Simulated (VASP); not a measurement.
# TlF (I4/mmm) in VASP: a series of runs

The runs below take TlF through single point, relaxation of cell and atoms, with PBE+D3(BJ).

Program: VASP 6.6.1. These are calculated values, not measurements. Logs are shortened: lines on timing, memory, paths and dates and some standing lists are left out, and cuts for length are marked.

### 1 The crystal as given

It takes space group Fm-3m (No. 225, cubic). Conventional cell: a = 5.724 Å, b = 5.724 Å, c = 5.724 Å, α = 90.00°, β = 90.00°, γ = 90.00°. Tl (site symmetry m-3m) is surrounded by 6 F at 2.86 to 2.87 Å. Around F (site symmetry m-3m) lie 6 Tl at 2.86 to 2.87 Å.

### 2 Single point, PBE+D3(BJ)

File INCAR:

```
SYSTEM = TlF
PREC     = Accurate       ! precision mode
ENCUT    = 520            ! plane-wave cutoff, eV
EDIFF    = 1E-6           ! SCF threshold, eV
ISMEAR   = 0              ! smearing method
SIGMA    = 0.02           ! smearing width, eV
LREAL    = .False.        ! projectors in reciprocal space
LASPH    = .True.         ! aspherical terms in the spheres
NELM     = 100            ! most SCF steps
ALGO     = Normal         ! electronic algorithm
ISIF     = 2              ! what is computed and relaxed
LWAVE    = .False.        ! write WAVECAR
LCHARG   = .False.        ! write CHGCAR
GGA      = PE             ! functional
IVDW     = 12             ! dispersion correction
NBANDS   = 17             ! bands
```

File KPOINTS:

```
Automatic mesh
0
Gamma
  10 10 10
  0 0 0
```

File POSCAR:

```
TlF
1.0
   -2.0225606661      2.0225606661      2.8656260174
    2.0225606661     -2.0225606661      2.8656260174
    2.0225606661      2.0225606661     -2.8656260174
Tl F
1 1
Direct
    0.0000000000      0.0000000000      0.0000000000
    0.5000000000      0.5000000000      0.0000000000
```

Potentials or basis: VASP PAW PBE potentials, release 64 (Tl_d, F).

Command:

```bash
$ cat potpaw_PBE.64/Tl_d/POTCAR potpaw_PBE.64/F/POTCAR > POTCAR
$ mpirun -np 1 vasp_std > vasp.out
```

OUTCAR:

```text
SYSTEM = TlF
   PREC = Accurate
   ENCUT = 520
   EDIFF = 1E-6
   ISMEAR = 0
   LREAL = .False.
   LASPH = .True.
   NELM = 100
   ISIF = 2
   GGA = PE
   IVDW = 12
 IVDW          = 12

 ion  position               nearest neighbor table
   1  0.000  0.000  0.000-   2 2.86   2 2.86   2 2.86   2 2.86   2 2.87   2 2.87
   2  0.500  0.500  0.000-   1 2.86   1 2.86   1 2.86   1 2.86   1 2.87   1 2.87

  LATTYP: Found a body centered tetragonal cell.
 ALAT       =     4.0451213322
 C/A-ratio  =     1.4168306867

  Lattice vectors:

 A1 = (  -2.0225606661,   2.0225606661,   2.8656260174)
 A2 = (   2.0225606661,  -2.0225606661,   2.8656260174)
 A3 = (   2.0225606661,   2.0225606661,  -2.8656260174)

Analysis of symmetry for initial positions (statically):
=====================================================================
 Subroutine PRICEL returns:
 Original cell was already a primitive cell.

 Routine SETGRP: Setting up the symmetry group for a
 body centered tetragonal supercell.

 Subroutine GETGRP returns: Found 16 space group operations
 (whereof 16 operations were pure point group operations)
 out of a pool of 16 trial point group operations.

The static configuration has the point symmetry D_4h.

Analysis of symmetry for dynamics (positions and initial velocities):
=====================================================================
 Subroutine PRICEL returns:
 Original cell was already a primitive cell.

 Routine SETGRP: Setting up the symmetry group for a
 body centered tetragonal supercell.

 Subroutine GETGRP returns: Found 16 space group operations
 (whereof 16 operations were pure point group operations)
 out of a pool of 16 trial point group operations.

The dynamic configuration has the point symmetry D_4h.

 Subroutine INISYM returns: Found 16 space group operations
 (whereof 16 operations are pure point group operations),
 and found     1 'primitive' translations

----------------------------------------------------------------------------------------

                                     Primitive cell

  volume of cell :      46.8903

  direct lattice vectors                    reciprocal lattice vectors
    -2.022560666  2.022560666  2.865626017     0.000000000  0.247211373  0.174481945
     2.022560666 -2.022560666  2.865626017     0.247211373  0.000000000  0.174481945
     2.022560666  2.022560666 -2.865626017     0.247211373  0.247211373  0.000000000

  length of vectors
     4.048865985  4.048865985  4.048865985     0.302584554  0.302584554  0.349609677

  position of ions in fractional coordinates (direct lattice)
     0.000000000  0.000000000  0.000000000
     0.500000000  0.500000000  0.000000000

  ion indices of the primitive-cell ions
   primitive index   ion index
                 1           1
                 2           2

----------------------------------------------------------------------------------------

 KPOINTS: Automatic mesh

Automatic generation of k-mesh.
 Grid dimensions read from file:
 generate k-points for:   10   10   10

 Generating k-lattice:

  Cartesian coordinates                     Fractional coordinates (reciprocal lattice)
     0.000000000  0.024721137  0.017448194     0.100000000  0.000000000  0.000000000
     0.024721137  0.000000000  0.017448194     0.000000000  0.100000000  0.000000000
     0.024721137  0.024721137  0.000000000     0.000000000  0.000000000  0.100000000

  Length of vectors
     0.030258455  0.030258455  0.034960968

  Shift w.r.t. Gamma in fractional coordinates (k-lattice)
     0.000000000  0.000000000  0.000000000

 Subroutine IBZKPT returns following result:
 ===========================================

 Found    102 irreducible k-points:

 Following reciprocal coordinates:
            Coordinates               Weight
  0.000000  0.000000  0.000000      1.000000
  0.100000  0.000000  0.000000      8.000000
  0.200000  0.000000  0.000000      8.000000
  0.300000  0.000000  0.000000      8.000000
  0.400000  0.000000 -0.000000      8.000000
  0.500000  0.000000 -0.000000      4.000000
[... 16 lines left out ...]
  0.300000  0.300000  0.000000      8.000000
  0.400000  0.300000 -0.000000     16.000000
 [... further k-points ...]
   k-points           NKPTS =    102   k-points in BZ     NKDIM =    102   number of bands    NBANDS=     17
   number of dos      NEDOS =    301   number of ions     NIONS =      2
   total plane-waves  NPLWV =  27000
   dimension x,y,z NGX =    30 NGY =   30 NGZ =   30
   dimension x,y,z NGXF=    60 NGYF=   60 NGZF=   60
   ions per type =               1   1
   NGX,Y,Z   is equivalent  to a cutoff of  12.32, 12.32, 12.32 a.u.
   NGXF,Y,Z  is equivalent  to a cutoff of  24.64, 24.64, 24.64 a.u.
 SYSTEM =  TlF
   PREC   = accura    normal or accurate (medium, high low for compatibility)
   ISTART =      0    job   : 0-new  1-cont  2-samecut
   ICHARG =      2    charge: 1-file 2-atom 10-const
   ISPIN  =      1    spin polarized calculation?
[... 101 lines left out ...]
      3      -7.7828      2.00000
      4      -7.7818      2.00000
      5      -7.6829      2.00000
      6      -7.6827      2.00000
[... 9 lines left out ...]
     16      16.0495      0.00000
     17      16.7883      0.00000

 k-point     5 :       0.4000    0.0000   -0.0000
  band No.  band energies     occupation
      1     -18.9254      2.00000
      2      -7.8114      2.00000
      3      -7.7986      2.00000
      4      -7.7974      2.00000
      5      -7.6612      2.00000
      6      -7.6607      2.00000
[... 9 lines left out ...]
     16      16.4116      0.00000
     17      16.4685      0.00000

 k-point     6 :       0.5000    0.0000   -0.0000
  band No.  band energies     occupation
      1     -18.9204      2.00000
      2      -7.8154      2.00000
      3      -7.8055      2.00000
      4      -7.8044      2.00000
      5      -7.6519      2.00000
      6      -7.6513      2.00000
[... 9 lines left out ...]
     16      16.5088      0.00000
     17      16.5275      0.00000

 k-point     7 :       0.1000    0.1000    0.0000
  band No.  band energies     occupation
      1     -18.9601      2.00000
      2      -7.7936      2.00000
      3      -7.7746      2.00000
      4      -7.7737      2.00000
      5      -7.7133      2.00000
      6      -7.6838      2.00000
[... 9 lines left out ...]
     16      14.9943      0.00000
     17      17.4004      0.00000

 k-point     8 :       0.2000    0.1000    0.0000
  band No.  band energies     occupation
      1     -18.9466      2.00000
      2      -7.7947      2.00000
      3      -7.7728      2.00000
      4      -7.7652      2.00000
      5      -7.7215      2.00000
      6      -7.6720      2.00000
[... 9 lines left out ...]
     16      15.4397      0.00000
     17      17.8591      0.00000
[... 203 lines left out ...]
      1     -18.9212      2.00000
      2      -7.8119      2.00000
      3      -7.7559      2.00000
      4      -7.7470      2.00000
      5      -7.6754      2.00000
      6      -7.6453      2.00000
[... 9 lines left out ...]
     16      17.4430      0.00000
     17      17.4518      0.00000

 k-point    20 :      -0.4000    0.2000    0.0000
  band No.  band energies     occupation
      1     -18.9293      2.00000
      2      -7.8191      2.00000
      3      -7.7547      2.00000
      4      -7.7328      2.00000
      5      -7.6932      2.00000
      6      -7.6453      2.00000
[... 9 lines left out ...]
     16      16.7280      0.00000
     17      17.8567      0.00000

 k-point    21 :      -0.3000    0.2000    0.0000
  band No.  band energies     occupation
      1     -18.9406      2.00000
      2      -7.8229      2.00000
      3      -7.7489      2.00000
      4      -7.7273      2.00000
      5      -7.7144      2.00000
      6      -7.6575      2.00000
[... 9 lines left out ...]
     16      17.0807      0.00000
     17      17.9504      0.00000

 k-point    22 :      -0.2000    0.2000    0.0000
  band No.  band energies     occupation
      1     -18.9512      2.00000
      2      -7.8172      2.00000
      3      -7.7419      2.00000
      4      -7.7414      2.00000
      5      -7.7357      2.00000
      6      -7.6680      2.00000
[... 9 lines left out ...]
     16      17.2447      0.00000
     17      17.2512      0.00000

 k-point    23 :       0.3000    0.3000    0.0000
  band No.  band energies     occupation
      1     -18.9198      2.00000
      2      -7.7998      2.00000
      3      -7.7406      2.00000
      4      -7.7283      2.00000
      5      -7.6871      2.00000
      6      -7.6578      2.00000
[... 9 lines left out ...]
     16      16.9037      0.00000
     17      17.9963      0.00000

 k-point    24 :       0.4000    0.3000   -0.0000
  band No.  band energies     occupation
      1     -18.9187      2.00000
      2      -7.8136      2.00000
      3      -7.7143      2.00000
      4      -7.7087      2.00000
      5      -7.6723      2.00000
      6      -7.6598      2.00000
[... 9 lines left out ...]
     16      17.4272      0.00000
     17      17.7331      0.00000

 [... further k-points ...]

------------------------ aborting loop because EDIFF is reached ----------------------------------------

 Edisp (eV)   -0.36633

 E8    (eV) :    -0.1748

  FORCE on cell =-STRESS in cart. coord.  units (eV):
  Direction    XX          YY          ZZ          XY          YZ          ZX
  --------------------------------------------------------------------------------------
  -------------------------------------------------------------------------------------
  Total      -0.03830    -0.03830    -0.05675     0.00000    -0.00000     0.00000
  in kB      -1.30868    -1.30868    -1.93911     0.00000    -0.00000     0.00000
  external pressure =       -1.52 kB  Pullay stress =        0.00 kB

 VOLUME and BASIS-vectors are now :
 -----------------------------------------------------------------------------
  energy-cutoff  :      520.00
  volume of cell :       46.89
      direct lattice vectors                 reciprocal lattice vectors
    -2.022560666  2.022560666  2.865626017     0.000000000  0.247211373  0.174481945
     2.022560666 -2.022560666  2.865626017     0.247211373  0.000000000  0.174481945
     2.022560666  2.022560666 -2.865626017     0.247211373  0.247211373  0.000000000

 POSITION                                       TOTAL-FORCE (eV/Angst)
 -----------------------------------------------------------------------------------
      0.00000      0.00000      0.00000         0.000000     -0.000000      0.000000
      0.00000      0.00000      2.86563        -0.000000      0.000000      0.000000
 -----------------------------------------------------------------------------------
    total drift:                                0.000000     -0.000000      0.000000

  FREE ENERGIE OF THE ION-ELECTRON SYSTEM (eV)
  ---------------------------------------------------
  free  energy   TOTEN  =        -7.8221755733 eV

  energy  without entropy=       -7.8221755733  energy(sigma->0) =       -7.82217557
```

Run time: 62 s. Hardware: 1 thread of Intel Xeon Platinum 8488C (Sapphire Rapids), shared host; peak memory 0.23 GiB.

Results:

- Free energy: -7.8222 eV
- Pressure: -0.2 GPa
- Band gap on the k mesh: 2.31 eV, direct
- Dispersion energy per atom: -0.183 eV

Levels at points of the mesh, in eV from the valence-band top:
| k point | band 7 | band 8 | band 9 | band 10 | band 11 | band 12 | band 13 | band 14 |
| --- | --- | --- | --- | --- | --- | --- | --- | --- |
| (0.00, 0.00, 0.00) | -4.58 | -2.05 | -2.05 | -2.05 | 9.36 | 9.38 | 9.38 | 12.38 |
| (0.50, 0.00, 0.00) | -4.59 | -1.86 | -1.86 | 0.00 | 2.31 | 7.30 | 7.32 | 11.20 |
| (0.50, 0.50, 0.00) | -3.00 | -2.46 | -2.35 | -2.34 | 4.08 | 6.93 | 6.94 | 9.03 |
| (0.50, 0.50, 0.50) | -2.99 | -2.47 | -2.35 | -2.35 | 4.06 | 6.95 | 6.95 | 9.05 |

Caveat: spin-orbit coupling is left out, which as a rule narrows the gap of such compounds by several tenths of an eV.

### 3 Relaxation of cell and atoms, PBE+D3(BJ)

This run uses another cell than the first one, of 22.14 Å³/atom, 0.944 times its volume.

File INCAR:

```
PREC     = Accurate       # precision mode
ENCUT    = 600            # plane-wave cutoff, eV
EDIFF    = 1E-7           # SCF threshold, eV
ISMEAR   = 0              # smearing method
SIGMA    = 0.02           # smearing width, eV
LREAL    = False          # projectors in reciprocal space
LASPH    = True           # aspherical terms in the spheres
NELM     = 100            # most SCF steps
ALGO     = Normal         # electronic algorithm
ISIF     = 3              # what is computed and relaxed
LWAVE    = False          # write WAVECAR
LCHARG   = False          # write CHGCAR
GGA      = PE             # functional
IVDW     = 12             # dispersion correction
IBRION   = 2              # ionic algorithm
NSW      = 100            # ionic steps
EDIFFG   = -0.005         # ionic threshold
```

File KPOINTS:

```
Automatic mesh
0
Gamma
  10 10 10
```

File POSCAR:

```
TlF
1.0
   -1.9020000000      1.9020000000      3.0600000000
    1.9020000000     -1.9020000000      3.0600000000
    1.9020000000      1.9020000000     -3.0600000000
Tl F
1 1
Direct
    0.0000000000      0.0000000000      0.0000000000
    0.5000000000      0.5000000000      0.0000000000
```

Potentials or basis: VASP PAW PBE potentials, release 64 (Tl_d, F).

Command:

```bash
$ cat potpaw_PBE.64/Tl_d/POTCAR potpaw_PBE.64/F/POTCAR > POTCAR
$ mpirun -np 1 vasp_std > vasp.out
```

Run time: 9.1 min. Hardware: 1 thread of Intel Xeon Platinum 8488C (Sapphire Rapids), shared host; peak memory 0.27 GiB.

Results (log left out):

| Item | Value |
| --- | --- |
| Free energy | -7.8208 eV |
| Relaxed volume | 23.42 Å³/atom |
| Relaxed cell | a = 4.046 Å, b = 4.046 Å, c = 4.046 Å, α = 120.02°, β = 120.02°, γ = 89.96° |
| Space group after relaxing (to 0.05 Å) | Fm-3m (No. 225) |
| Energy gained by relaxing | 45.7 meV/atom |
| Ionic steps | 14 |
| Pressure after relaxing | 0.0 GPa |
| Band gap on the k mesh | 2.30 eV, direct |
| Dispersion energy per atom | -0.183 eV |

The path:
| step | energy change (eV) | largest force (eV/Å) | pressure (GPa) | volume (Å³) |
| --- | --- | --- | --- | --- |
| 1 | 0.0000 | 0.0000 | 1.30 | 44.28 |
| 2 | -0.0310 | 0.0000 | 1.88 | 45.42 |
| 3 | -0.0743 | 0.0000 | -1.77 | 48.81 |
| 4 | -0.0816 | 0.0000 | -1.57 | 47.94 |
| 5 | -0.0779 | 0.0000 | 0.96 | 46.84 |
| 6 | -0.0829 | 0.0000 | -1.23 | 47.64 |
| 7 | -0.0830 | 0.0000 | -0.87 | 47.44 |
| 8 | -0.0878 | 0.0000 | 1.02 | 46.55 |
| 9 | -0.0879 | 0.0000 | 0.77 | 46.64 |
| 10 | -0.0907 | 0.0000 | 0.45 | 46.68 |
| 11 | -0.0912 | 0.0000 | 0.34 | 46.71 |
| 12 | -0.0912 | 0.0000 | 0.34 | 46.71 |
| 13 | -0.0911 | 0.0000 | -0.38 | 46.99 |
| 14 | -0.0913 | 0.0000 | 0.01 | 46.83 |

Final structure:
```
Tl F
1.0
    -2.02251    2.02251    2.86216
     2.02251   -2.02251    2.86216
     2.02251    2.02251   -2.86216
Tl F
1 1
Direct
  0.00000 0.00000 0.00000
  0.50000 0.50000 0.00000
```

Levels at points of the mesh, in eV from the valence-band top:
| k point | band 8 | band 9 | band 10 | band 11 | band 12 | band 13 |
| --- | --- | --- | --- | --- | --- | --- |
| (0.00, 0.00, 0.00) | -2.06 | -2.06 | -2.05 | 9.37 | 9.38 | 9.38 |
| (0.50, 0.00, 0.00) | -1.86 | -1.86 | 0.00 | 2.30 | 7.31 | 7.32 |
| (0.50, 0.50, 0.00) | -2.46 | -2.36 | -2.35 | 4.07 | 6.94 | 6.94 |
| (0.50, 0.50, 0.50) | -2.46 | -2.36 | -2.36 | 4.07 | 6.95 | 6.95 |

Caveat: spin-orbit coupling is left out, which as a rule narrows the gap of such compounds by several tenths of an eV. A k mesh can miss the band edges.

### 4 Single point, PBE+D3(BJ)

This run uses another cell than the first one, of 22.14 Å³/atom, 0.944 times its volume.

File INCAR:

```
SYSTEM = TlF
PREC     = Accurate       ! precision mode
ENCUT    = 520            ! plane-wave cutoff, eV
EDIFF    = 1E-6           ! SCF threshold, eV
ISMEAR   = 0              ! smearing method
SIGMA    = 0.1            ! smearing width, eV
LREAL    = .False.        ! projectors in reciprocal space
LASPH    = .True.         ! aspherical terms in the spheres
NELM     = 100            ! most SCF steps
ALGO     = Normal         ! electronic algorithm
ISIF     = 2              ! what is computed and relaxed
LWAVE    = .False.        ! write WAVECAR
LCHARG   = .False.        ! write CHGCAR
GGA      = PE             ! functional
IVDW     = 12             ! dispersion correction
NBANDS   = 17             ! bands
```

File KPOINTS:

```
Automatic mesh
0
Gamma
  6 6 6
  0 0 0
```

POSCAR is that of step 3.

Command:

```bash
$ cat potpaw_PBE.64/Tl_d/POTCAR potpaw_PBE.64/F/POTCAR > POTCAR
$ mpirun -np 1 vasp_std > vasp.out
```

Run time: 19 s. Hardware: 1 thread of Intel Xeon Platinum 8488C (Sapphire Rapids), shared host; peak memory 0.18 GiB.

Results (log left out):

```yaml
Free_energy: -7.7278 eV
Pressure: 1.3 GPa
Band_gap_on_the_k_mesh: 2.04 eV, direct
Dispersion_energy_per_atom: -0.165 eV
```

Stress tensor (GPa, compression positive):
```
 2.80  0.00  0.00
 0.00  2.80  0.00
 0.00  0.00 -1.69
```

Levels at points of the mesh, in eV from the valence-band top:
| k point | band 6 | band 7 | band 8 | band 9 | band 10 | band 11 | band 12 | band 13 | band 14 | band 15 |
| --- | --- | --- | --- | --- | --- | --- | --- | --- | --- | --- |
| (0.00, 0.00, 0.00) | -9.33 | -4.87 | -2.68 | -2.68 | -2.41 | 8.58 | 10.20 | 10.20 | 12.32 | 12.87 |
| (0.50, 0.00, 0.00) | -9.34 | -5.12 | -2.37 | -2.25 | 0.00 | 2.04 | 6.62 | 8.08 | 11.05 | 14.84 |
| (0.50, 0.50, 0.00) | -9.25 | -3.67 | -3.17 | -2.67 | -2.38 | 4.32 | 6.34 | 6.97 | 8.65 | 12.89 |
| (0.50, 0.50, 0.50) | -9.29 | -3.48 | -2.89 | -2.89 | -2.88 | 3.18 | 7.80 | 7.80 | 9.64 | 13.62 |

Caveat: spin-orbit coupling is left out, which as a rule narrows the gap of such compounds by several tenths of an eV. A k mesh can miss the band edges.

### 5 The runs side by side

```tsv
task	cell	k mesh	cutoff (eV)	smearing	gap on the mesh (eV)	pressure (GPa)
single point	I4/mmm, 23.45 Å³/atom	10 × 10 × 10	520	gaussian 0.02 eV	2.31	-0.2
relaxation of cell and atoms	relaxed	10 × 10 × 10	600	gaussian 0.02 eV	2.30	0.0
single point	I4/mmm, 22.14 Å³/atom	6 × 6 × 6	520	gaussian 0.1 eV	2.04	1.3
```

Alike in all rows: level PBE+D3(BJ); potentials or basis VASP PAW PBE potentials, release 64 (Tl_d, F); no spin polarisation.

Caveats: spin-orbit coupling is left out, which as a rule narrows the gap of such compounds by several tenths of an eV.

Total energies depend on the potentials used, so only differences within one code and one set of settings carry meaning.
